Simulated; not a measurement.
**How far is PAW off for MnNi?**

```xyz
2
Lattice="2.9800 0.0000 0.0000 0.0000 2.9800 0.0000 0.0000 0.0000 2.9800" Properties=species:S:1:pos:R:3 pbc="T T T"
Mn    0.0000    0.0000    0.0000
Ni    1.4900    1.4900    1.4900
```

Atoms are numbered in the order listed.

The cell comes from COD entry 1523523, which wasn't checked; take it as a given geometry.

Other magnetic orders may lie lower; this is the state that the run reached.

Methods: DFT, PBE, PAW with the program's default frozen-core files, scalar-relativistic; DFT, PBE, all-electron LAPW, scalar-relativistic.

For PAW: a Γ-centred 12×12×12 k mesh, Fermi–Dirac smearing of 0.05 eV, cutoff 420 eV, spin-polarised from start moments Mn1 4, Ni2 1.5 μB. LAPW targets a basis error of 1 meV/atom. The runs share mesh, smearing and spin set-up. Plane-wave (PAW) pressures include the program's estimate of the Pulay term.

Stress and pressure are positive in compression.

Levels count from the Fermi level.

PAW results:

```
                              quantity     PAW
                        pressure (GPa)   -7.89
               moment of the cell (μB)   4.498
highest filled spin-up level at X (eV)  -0.231
  lowest empty spin-up level at X (eV)  14.162
highest filled spin-up level at Γ (eV)  -0.660
  lowest empty spin-up level at Γ (eV)   8.020
highest filled spin-up level at M (eV)  -0.238
  lowest empty spin-up level at M (eV)   5.080
```

Question: What does LAPW (all electrons) give for the same quantities?

Answer: 
```
                              quantity    LAPW
                        pressure (GPa)   -7.90
               moment of the cell (μB)   4.501
highest filled spin-up level at X (eV)  -0.238
  lowest empty spin-up level at X (eV)  14.130
highest filled spin-up level at Γ (eV)  -0.664
  lowest empty spin-up level at Γ (eV)   8.011
highest filled spin-up level at M (eV)  -0.244
  lowest empty spin-up level at M (eV)   5.076
```

Timing: of two timed runs behind this (inputs of 2 atoms), the shorter needed 29 s of wall time and the longer 67 s, on one thread (processor not recorded). The program was a development build.
